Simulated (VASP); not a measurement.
The system is Ga2Pt.

```
Ga Pt
1.0
     0.00000    2.95550    2.95550
     2.95550    0.00000    2.95550
     2.95550    2.95550    0.00000
Ga Pt
2 1
Direct
  0.25000 0.25000 0.25000
  0.75000 0.75000 0.75000
  0.00000 0.00000 0.00000
```

- Program: VASP 6.6.1
- Task: relaxation of cell and atoms
- Functional: PBE
- Potentials or basis: VASP PAW PBE potentials, release 64 (Ga_d, Pt)
- Cutoff: 600 eV
- k mesh: 10 × 10 × 10
- Occupations: gaussian, width 0.1 eV
- Spin: no spin polarisation

At the start: pressure 6.6 GPa; volume 17.21 Å³/atom.

Q: Where does the relaxation end?

A: Over 3 steps the energy falls by 17.0 meV/atom and the volume is 18.10 Å³/atom (+5.2 %); space group Fm-3m (No. 225, to 0.05 Å).

The path:
```
step  energy change (eV)  largest force (eV/Å)  pressure (GPa)  volume (Å³)
   1              0.0000                0.0000            6.56        51.63
   2             -0.0085                0.0000           -4.54        57.08
   3             -0.0509                0.0000           -0.03        54.31
```

Final structure:
```yaml
crystal:
  lattice:
    - [0.00000, 3.00576, 3.00576]
    - [3.00576, 0.00000, 3.00576]
    - [3.00576, 3.00576, 0.00000]
  atoms:
    - { symbol: Ga, position: [0.25000, 0.25000, 0.25000] }
    - { symbol: Ga, position: [0.75000, 0.75000, 0.75000] }
    - { symbol: Pt, position: [0.00000, 0.00000, 0.00000] }
```

The PBE cell relaxation behind this (3 atoms in its input) took 2.6 min of wall time on one MPI rank of Intel Xeon 6975P-C (Granite Rapids). Launch command: `mpirun -np 1 vasp_std > vasp.out`. The host was shared with other jobs, which can slow a run.
